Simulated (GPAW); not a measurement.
# BaO (Fm-3m) in GPAW: equation of state

Aim: energy against volume of BaO in PBE, for its equilibrium volume and stiffness.

Program: GPAW 26.7.0. These are calculated values, not measurements. Logs are shortened: lines on timing, memory, paths and dates and some standing lists are left out, and cuts for length are marked. The log counts tension as positive stress, the text compression.

## (1) The structure

The structure is cubic, space group Fm-3m (No. 225). The conventional cell has a = 5.500 Å, b = 5.500 Å, c = 5.500 Å, α = 90.00°, β = 90.00°, γ = 90.00°. Around Ba (site symmetry m-3m) lie 6 O at 2.75 Å. Around O (site symmetry m-3m) lie 6 Ba at 2.75 Å.

## (2) Equation of state, PBE

Input file run.py:

```python
from ase.eos import EquationOfState
from ase.io import Trajectory, read
from ase.units import GPa
from gpaw import GPAW, PW

atoms = read('POSCAR')

traj = Trajectory('eos.traj', 'w')
volumes, energies = [], []
for x in [0.94, 0.96, 0.98, 1.0, 1.02, 1.04, 1.06]:
    a = atoms.copy()
    a.set_cell(atoms.cell * x**(1 / 3), scale_atoms=True)
    calc = GPAW(mode=PW(800),
                xc='PBE',
                kpts={'size': (8, 8, 8), 'gamma': True},
                occupations={'name': 'fermi-dirac', 'width': 0.05},
                nbands=16,
                convergence={'density': 1e-05, 'energy': 1e-05},
                maxiter=150,
                txt=f'eos-{x:.2f}.txt')
    a.calc = calc
    energies.append(a.get_potential_energy(force_consistent=True))
    volumes.append(a.get_volume())
    p = -a.get_stress()[:3].mean() / GPa
    calc.write(f'eos-{x:.2f}.gpw')
    traj.write(a)
    print(f'{x:.2f} {volumes[-1]:10.4f} A^3 {energies[-1]:14.6f} eV {p:9.3f} GPa', flush=True)

v0, e0, B = EquationOfState(volumes, energies, eos='birchmurnaghan').fit()
print(f'V0 = {v0:.4f} A^3, E0 = {e0:.6f} eV, B0 = {B / GPa:.2f} GPa')
```

Input file POSCAR:

```
BaO
1.0
    0.0000000000      2.7500000000      2.7500000000
    2.7500000000      0.0000000000      2.7500000000
    2.7500000000      2.7500000000      0.0000000000
Ba O
1 1
Direct
    0.0000000000      0.0000000000      0.0000000000
    0.5000000000      0.5000000000      0.5000000000
```

Potentials or basis: GPAW PAW data sets (gpaw-data 1.2.1), pw.

Command:

```bash
$ OMP_NUM_THREADS=1 python run.py
```

What it wrote:

```text
__  _  _
 | _ |_)|_||  |
 |__||  | ||/\| - 26.7.0

Input parameters:
  mode=PW(ecut=800.0),
  convergence={'density': 1e-05, 'energy': 1e-05},
  kpts=MonkhorstPack(size=(8, 8, 8), gamma=True),
  maxiter=150,
  nbands=16,
  occupations=Occupations(name='fermi-dirac', width=0.05),
  xc=XC(name='PBE')

Diagonalizing LCAO Hamiltonian
Converting LCAO to pw mode

               O

       Ba

Atoms  # Å, Bohr magnetons
|   | symbol |        x |        y |        z |    initial magnetic moments |
|---|--------|----------|----------|----------|-----------------------------|
| 0 |     Ba | 0.000000 | 0.000000 | 0.000000 | ( 0.0000,  0.0000,  0.0000) |
| 1 |      O | 2.693862 | 2.693862 | 2.693862 | ( 0.0000,  0.0000,  0.0000) |

Unit cell  # Å
| periodic |        x |        y |        z |  lengths |    angles |
|----------|----------|----------|----------|----------|-----------|
|      yes | 0.000000 | 2.693862 | 2.693862 | 3.809696 | 60.000000 |
|      yes | 2.693862 | 0.000000 | 2.693862 | 3.809696 | 60.000000 |
|      yes | 2.693862 | 2.693862 | 0.000000 | 3.809696 | 60.000000 |

Number of symmetries: 48
Symmetry operations  # r_c * U_cc + t_c -> r_c
|    | kind |            matrix            |
|----|------|------------------------------|
|  0 |  σ   |  1, 0, 0,  1, 0,-1,  1,-1, 0 |
|  1 |  C2  |  1, 0, 0,  1,-1, 0,  1, 0,-1 |
|  2 |  E   |  1, 0, 0,  0, 1, 0,  0, 0, 1 |
|  3 |  σ   |  1, 0, 0,  0, 0, 1,  0, 1, 0 |
|  4 |  C4  |  1, 0,-1,  1, 0, 0,  1,-1, 0 |
|  5 |  S6  |  1, 0,-1,  1,-1, 0,  1, 0, 0 |
|  6 |  σ   |  1, 0,-1,  0, 1,-1,  0, 0,-1 |
|  7 |  C3  |  1, 0,-1,  0, 0,-1,  0, 1,-1 |
|  8 |  S6  |  1,-1, 0,  1, 0, 0,  1, 0,-1 |
|  9 |  C4  |  1,-1, 0,  1, 0,-1,  1, 0, 0 |
| 10 |  C3  |  1,-1, 0,  0,-1, 1,  0,-1, 0 |
| 11 |  σ   |  1,-1, 0,  0,-1, 0,  0,-1, 1 |
| 12 |  σ   |  0, 1, 0,  1, 0, 0,  0, 0, 1 |
| 13 |  C4  |  0, 1, 0,  0, 1,-1, -1, 1, 0 |
| 14 |  C3  |  0, 1, 0,  0, 0, 1,  1, 0, 0 |
| 15 |  S6  |  0, 1, 0, -1, 1, 0,  0, 1,-1 |
| 16 |  C2  |  0, 1,-1,  1, 0,-1,  0, 0,-1 |
| 17 |  σ   |  0, 1,-1,  0, 1, 0, -1, 1, 0 |
| 18 |  S4  |  0, 1,-1,  0, 0,-1,  1, 0,-1 |
| 19 |  C4  |  0, 1,-1, -1, 1, 0,  0, 1, 0 |
| 20 |  C3  |  0, 0, 1,  1, 0, 0,  0, 1, 0 |
| 21 |  σ   |  0, 0, 1,  0, 1, 0,  1, 0, 0 |
| 22 |  S6  |  0, 0, 1,  0,-1, 1, -1, 0, 1 |
| 23 |  C4  |  0, 0, 1, -1, 0, 1,  0,-1, 1 |
| 24 |  S4  |  0, 0,-1,  1, 0,-1,  0, 1,-1 |
| 25 |  C3  |  0, 0,-1,  0, 1,-1,  1, 0,-1 |
| 26 |  C2  |  0, 0,-1,  0,-1, 0, -1, 0, 0 |
| 27 |  S6  |  0, 0,-1, -1, 0, 0,  0,-1, 0 |
| 28 |  S4  |  0,-1, 1,  1,-1, 0,  0,-1, 0 |
| 29 |  C4  |  0,-1, 1,  0, 0, 1, -1, 0, 1 |
| 30 |  C2  |  0,-1, 1,  0,-1, 0,  1,-1, 0 |
| 31 |  σ   |  0,-1, 1, -1, 0, 1,  0, 0, 1 |
| 32 |  C3  |  0,-1, 0,  1,-1, 0,  0,-1, 1 |
| 33 |  S6  |  0,-1, 0,  0, 0,-1, -1, 0, 0 |
| 34 |  S4  |  0,-1, 0,  0,-1, 1,  1,-1, 0 |
| 35 |  C2  |  0,-1, 0, -1, 0, 0,  0, 0,-1 |
| 36 |  C2  | -1, 1, 0,  0, 1, 0,  0, 1,-1 |
| 37 |  S6  | -1, 1, 0,  0, 1,-1,  0, 1, 0 |
| 38 |  S4  | -1, 1, 0, -1, 0, 1, -1, 0, 0 |
| 39 |  C3  | -1, 1, 0, -1, 0, 0, -1, 0, 1 |
| 40 |  S6  | -1, 0, 1,  0, 0, 1,  0,-1, 1 |
| 41 |  C2  | -1, 0, 1,  0,-1, 1,  0, 0, 1 |
| 42 |  C3  | -1, 0, 1, -1, 1, 0, -1, 0, 0 |
| 43 |  S4  | -1, 0, 1, -1, 0, 0, -1, 1, 0 |
| 44 |  C2  | -1, 0, 0,  0, 0,-1,  0,-1, 0 |
| 45 |  i   | -1, 0, 0,  0,-1, 0,  0, 0,-1 |
| 46 |  σ   | -1, 0, 0, -1, 1, 0, -1, 0, 1 |
| 47 |  C2  | -1, 0, 0, -1, 0, 1, -1, 1, 0 |

BZ-sampling:
  Number of BZ points: 512
  Number of IBZ points: 29

  Monkhorst-Pack size: [8, 8, 8]
  Monkhorst-Pack shift: [0.0625, 0.0625, 0.0625]

K-points  # in reciprocal-cell coordinates
|     |                                coordinates |     weight |
|-----|--------------------------------------------|------------|
|   0 | (  0.00000000,   0.00000000,   0.00000000) | 0.00195312 |
|   1 | (  0.12500000,   0.12500000,   0.00000000) | 0.01171875 |
|   2 | (  0.12500000,   0.12500000,   0.12500000) | 0.01562500 |
|   3 | (  0.25000000,   0.12500000,   0.12500000) | 0.02343750 |
|   4 | (  0.25000000,   0.25000000,   0.00000000) | 0.01171875 |
|   5 | (  0.25000000,   0.25000000,   0.12500000) | 0.04687500 |
|   6 | (  0.25000000,   0.25000000,   0.25000000) | 0.01562500 |
|   7 | (  0.37500000,   0.25000000,  -0.37500000) | 0.04687500 |
|   8 | (  0.37500000,   0.25000000,   0.12500000) | 0.04687500 |
|   9 | (  0.37500000,   0.25000000,   0.25000000) | 0.04687500 |
| ... |                                            |            |
|  28 | (  0.50000000,   0.50000000,   0.50000000) | 0.00781250 |

Plane wave coefficients: 2044
Cutoff: 800.0 eV

Spin-components: 1 (collinear spins)
Bands:           16
Projectors:      11
Spin-degeneracy: 2
Datatype:        complex128

Density:
  Valence electrons: 16.0
  Components: 1
  Grid points: [25 25 25]
  Charge: 0.0  # |e|

Potential:
  Grid points: [25 25 25]

species:
  Ba:
    name:    Barium
    Z:       56.0
    valence: 10
    core:    46
    charge:  0.0  # [|e|]
    compensation charges:
      type: gauss
      rc: 0.37  # [Å]
      lmax: 2
    cutoffs:
      filter: 2.06  # [Å]
      core: 2.33  # [Å]
    projectors
    | kind |    occ | energy [eV] | rcut [Å] |
    |------|--------|-------------|----------|
    |   5s |  2.000 |     -33.644 |    1.164 |
    |   6s |  2.000 |      -3.229 |    1.164 |
    |   5p |  6.000 |     -18.744 |    1.164 |
    |    p |        |       0.000 |    1.164 |
    |    d |        |       0.000 |    1.164 |
    |    d |        |      27.211 |    1.164 |

    Using partial waves for Ba as LCAO basis

  O:
    name:    Oxygen
    Z:       8.0
    valence: 6
    core:    2
    charge:  0.0  # [|e|]
    compensation charges:
      type: gauss
      rc: 0.21  # [Å]
      lmax: 2
    cutoffs:
      filter: 1.17  # [Å]
      core: 0.83  # [Å]
    projectors
    | kind |    occ | energy [eV] | rcut [Å] |
    |------|--------|-------------|----------|
    |   2s |  2.000 |     -23.961 |    0.688 |
    |   2p |  4.000 |      -9.029 |    0.598 |
    |    s |        |       3.251 |    0.688 |
    |    p |        |      18.182 |    0.598 |
    |    d |        |       0.000 |    0.619 |

    Using partial waves for O as LCAO basis

Reference energy: -223318.694812  # eV

eigensolver:
  PPCG
  Converge bands: occupied
  niter=2

density mixing:
  MSR1-Mixer
  Pratt-step length: 0.05
  Maximum mixing coefficient: 0.75
  Old densities: 10
  SVD Regularization: 0.005
  Good broyden scale: 1.0
  Trust region scale: 1.0
  Backstep threshold: 4.0
  History deletion threshold: 6.0
  Fourier metric: weight=20.0, sigma=0.015

occupation numbers:
  Fermi-Dirac:
    width: 0.0500  # eV

poisson solver:
  ecut: 6400.0  # eV

xc functional:
  name: PBE with 2 nearest neighbor stencil

convergence criteria:
- Maximum integral of absolute [dens]ity change: 1e-05 electrons / valence electron
- Maximum [total energy] change in last 3 cyles: 1e-05 eV / valence electron
- Maximum integral of absolute [eigenst]ate change: 4e-08 eV^2 / valence electron
maximum number of iterations: 150

SCF iterations
|iter     | |      energy | eigst |  dens |
|---------|-|-------------|-------|-------|
|iter:   1| |  -13.769691 | +0.49 |       |
|iter:   2| |  -13.185177 | -1.93 | -0.89 |
|iter:   3| |  -11.916150 | -1.19 | -0.95 |
|iter:   4| |  -11.882073 | -2.32 | -1.41 |
|iter:   5| |  -11.884347 | -3.18 | -1.64 |
|iter:   6| |  -11.883592 | -4.29 | -2.41 |
|iter:   7| |  -11.883745 | -4.81 | -2.83 |
|iter:   8| |  -11.883744c| -6.54 | -3.49 |
|iter:   9| |  -11.883745c| -7.34 | -4.14 |
|iter:  10| |  -11.883745c| -7.89c| -4.90 |
|iter:  11| |  -11.883745c| -8.57c| -5.41c|

Converged in 11 steps
Energy contributions relative to reference atoms: (reference = -223318.694812)

Energy contributions:
  Kinetic:          22.050370
  Coulomb:         -18.154276
  Zero:              0.175341
  External:          0.000000
  Xc:              -15.955180
  Entropy:          -0.000000
  Spinorbit:         0.000000
  ----------------------------
  Free energy:     -11.883745
  Extrapolated:    -11.883745

dipole moment: (-32.609311, -32.609311, -32.609311)  # |e|*Ang

Fermi level: 9.053
Eigenvalues  # (at kpt = [0.000, 0.000, 0.000])
| band index |      eig [eV] | occ [0-2] |
|------------|---------------|-----------|
|          0 |       -17.727 |     2.000 |
|          1 |        -7.043 |     2.000 |
|          2 |        -2.084 |     2.000 |
|          3 |        -2.084 |     2.000 |
|          4 |        -2.084 |     2.000 |
|          5 |         7.585 |     2.000 |
[... 8 lines left out ...]
|         14 |        17.874 |     0.000 |
|         15 |        27.347 |     0.000 |

Gap: 1.675 eV
Transition (v -> c):
  (s=0, k=24, n=7, [0.50, 0.50, 0.00]) -> (s=0, k=24, n=8, [0.50, 0.50, 0.00])
No difference between direct/indirect transitions

Stress tensor  # eV/Ang^3
|         x |         y |         z |
|-----------|-----------|-----------|
| -0.065157 | -0.000000 | -0.000000 |
| -0.000000 | -0.065157 |  0.000000 |
| -0.000000 |  0.000000 | -0.065157 |

# Writing to eos-0.94.gpw (mode='')
```

It took 2.1 min on 1 thread of Arm Neoverse V2, shared host; peak memory 0.31 GiB.

What came out:

* Equilibrium volume: 21.98 Å³/atom (rough: see the caveat)
* Bulk modulus: 69 GPa (rough)

Energy against volume, from the lowest point:
| volume (Å³/atom) | energy (meV/atom) |
| --- | --- |
| 19.549 | 71.38 |
| 19.965 | 47.17 |
| 20.381 | 28.58 |
| 20.797 | 15.04 |
| 21.213 | 6.09 |
| 21.629 | 1.20 |
| 22.045 | 0.00 |

Caveat: the minimum lies near or beyond the end of the volumes run. Spin-orbit coupling is left out, which matters for the levels of Ba.
